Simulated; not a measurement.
The system is EuMg2Sb2.

```xyz
5
Lattice="4.6950 0.0000 0.0000 -2.3475 4.0660 0.0000 0.0000 0.0000 7.7240" Properties=species:S:1:pos:R:3 pbc="T T T"
Eu    0.0000    0.0000    0.0000
Sb    0.0000    2.7107    1.9534
Sb    2.3475    1.3553    5.7706
Mg    2.3475    1.3553    2.8517
Mg    0.0000    2.7107    4.8723
```

```yaml
Program: an electronic-structure code
Task: relaxation of cell and atoms
Functional: BLYP
Potentials_or_basis: built-in PAW
Cutoff: "420 eV (not typed: the program's choice for these potentials)"
k_mesh: 7 × 7 × 4
Occupations: fermi-dirac, width 0.05 eV
Spin: collinear spin, ferromagnetic start
Starting_moments: "[7.0, 0.0, 0.0, 0.0, 0.0] μB"
```

At the start: volume 29.49 Å³/atom.

Where does the relaxation end?

It ends after 4 steps and the volume is 31.22 Å³/atom (+5.9 %); space group P-3m1 (No. 164, to 0.05 Å); moment 7.00 μB per cell.

The path:
```
step  energy change (eV)  largest force (eV/Å)  volume (Å³)
   1              0.0000                0.0171       147.45
   2             -0.0512                0.0439       157.20
   3             -0.0542                0.0086       156.08
   4             -0.0563                0.0086       156.08
```

Final structure:
```xyz
5
Lattice="4.7859 0.0000 0.0000 -2.3930 4.1447 0.0000 0.0000 0.0000 7.8684" Properties=species:S:1:pos:R:3 pbc="T T T"
Eu    0.0000    0.0000    0.0000
Sb    0.0000    2.7632    2.0063
Sb    2.3930    1.3816    5.8621
Mg    2.3930    1.3816    2.9075
Mg    0.0000    2.7632    4.9609
```

Caveat: the plane-wave basis is chosen anew once the cell has moved, so the energies of steps on either side of that aren't comparable; a cell with one magnetic atom can't hold antiferromagnetic order, which such compounds often take; without U or exact exchange the f levels are misplaced, which can close gaps and shift moments and volumes; the PAW data sets come from PBE, with cores solved anew for the run's functional, which leaves a small shift of forces and pressure.

The BLYP cell relaxation behind this (5 atoms in its input) took 16 s of wall time on 2 threads of AMD EPYC 9R45 (Zen 5), with a peak memory of 0.78 GiB. Launch command: `dft run input.yaml --threads 2 --pin off --max-ram 5632MiB --backend cpu --events-out ev --progress --plain --runs-dir out`. The host was shared, and the program was a development build.
